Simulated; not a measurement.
NaCl:

```
Cl Na
1.0
     0.00000    2.79406    2.79406
     2.79406    0.00000    2.79406
     2.79406    2.79406    0.00000
Cl Na
1 1
Cartesian
  2.7941 2.7941 2.7941
  0.0000 0.0000 0.0000
```

The cell is a database's computed one.

Base run:

* Program: an electronic-structure code
* Functional: LDA
* Potentials or basis: all-electron LAPW, scalar-relativistic
* Cutoff: 169 eV
* Density cutoff: 675 eV
* Basis error allowed: 0.001 eV/atom
* k mesh: 8 × 8 × 8
* Occupations: fermi-dirac, width 0.05 eV
* Spin: no spin polarisation

Its results: band gap on the k mesh 4.80 eV, direct; pressure -1.8 GPa.

**Question.** After a change of settings the same cell gave: band gap on the k mesh 6.01 eV, direct; pressure 0.3 GPa. Which change was it?
A. functional from LDA to BLYP
B. functional from LDA to r2SCAN
C. functional from LDA to revPBE
D. functional from LDA to PBEsol

**Answer.** B.

r2SCAN gives the wider gap, since meta-GGAs in the generalised Kohn-Sham scheme recover part of the derivative discontinuity.

Not every run made on this cell is shown here.

Time and hardware: 7 timed runs behind this (inputs of 2 atoms) needed 3.4 to 17 s of wall time each (median 5.2 s), on one thread of various Arm Neoverse and Intel Xeon processors. The hosts were shared, so the times are rough. The program was a development build.
